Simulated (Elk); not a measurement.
Write an ASE script for Elk 11.2.3 (patched build) that does the following.

```yaml
Task: equation of state
Functional: PBEsol
Dispersion: D4
Potentials_or_basis: APW+lo converged
rgkmax: 10
k_mesh: 13 × 13 × 13
Occupations: fermi-dirac, width 0.05 eV
Spin: no spin polarisation
Muffin-tin_radii: Ga 2.4 bohr
gmaxvr: 20
lmaxapw: 10
lmaxo: 8
nrmtscf: 1.5
nxlo: 2
lorbcnd: yes
nempty: 8
epspot: 1e-06
epsengy: 1e-05
maxscl: 120
tforce: yes
```

Crystal: Ga.

```
CELL_PARAMETERS angstrom
-1.38440 1.38440 2.31122
1.38440 -1.38440 2.31122
1.38440 1.38440 -2.31122
ATOMIC_POSITIONS crystal
Ga 0.00000 0.00000 0.00000
```

This isn't the form of Ga at room conditions, which is orthorhombic.

The input as run:

run.py

```python
from ase import Atoms
from dftd3.ase import DFTD3
from dftd4.ase import DFTD4
from ase.calculators.elk import ELK, ElkProfile

atoms = Atoms(['Ga'],
              cell=[[-1.3843987196, 1.3843987196, 2.3112238365],
                    [1.3843987196, -1.3843987196, 2.3112238365],
                    [1.3843987196, 1.3843987196, -2.3112238365]],
              scaled_positions=[[0.0000000000, 0.0000000000, 0.0000000000]],
              pbc=True)
params = {
    'tasks': [[0]],
    'xctype': 22,
    'ngridk': [13, 13, 13],
    'rgkmax': 10.0,
    'gmaxvr': 20.0,
    'lmaxapw': 10,
    'lmaxo': 8,
    'nrmtscf': 1.5,
    'nxlo': 2,
    'lorbcnd': True,
    'nempty': 8,
    'epspot': 1e-06,
    'epsengy': 1e-05,
    'maxscl': 120,
    'stype': 3,
    'swidth': 0.001837466,
    'tforce': True,
}
atoms.calc = ELK(profile=ElkProfile(command="elk", sppath="./"), directory=".", **params)
print("forces (eV/A)")
print(atoms.get_forces().round(5))
print("energy (eV)", atoms.get_potential_energy())
for name, calc in [('D3', DFTD3(method='pbesol', damping='d3zero')), ('D3(BJ)', DFTD3(method='pbesol', damping='d3bj')), ('D4', DFTD4(method='pbesol'))]:
    copy = atoms.copy()
    copy.calc = calc
    print("dispersion", name, "energy (eV)", copy.get_potential_energy())
print("Fermi level (eV)", atoms.calc.get_fermi_level())
```

Potentials or basis: APW+lo converged.

Command:

```console
$ OMP_NUM_THREADS=4 python run.py
```

It gave:

```yaml
Equilibrium_volume: 16.96 Å³/atom
Bulk_modulus_at_fixed_shape_and_positions: 72 GPa
Pressure_derivative_of_the_bulk_modulus: 5.4
```

Caveat: the cell was scaled at fixed shape and fractional positions, which overstates the stiffness of a crystal with free parameters, most of all of layers and chains.

It took 3.8 min on 4 threads of Arm Neoverse N1, with other jobs on the host.
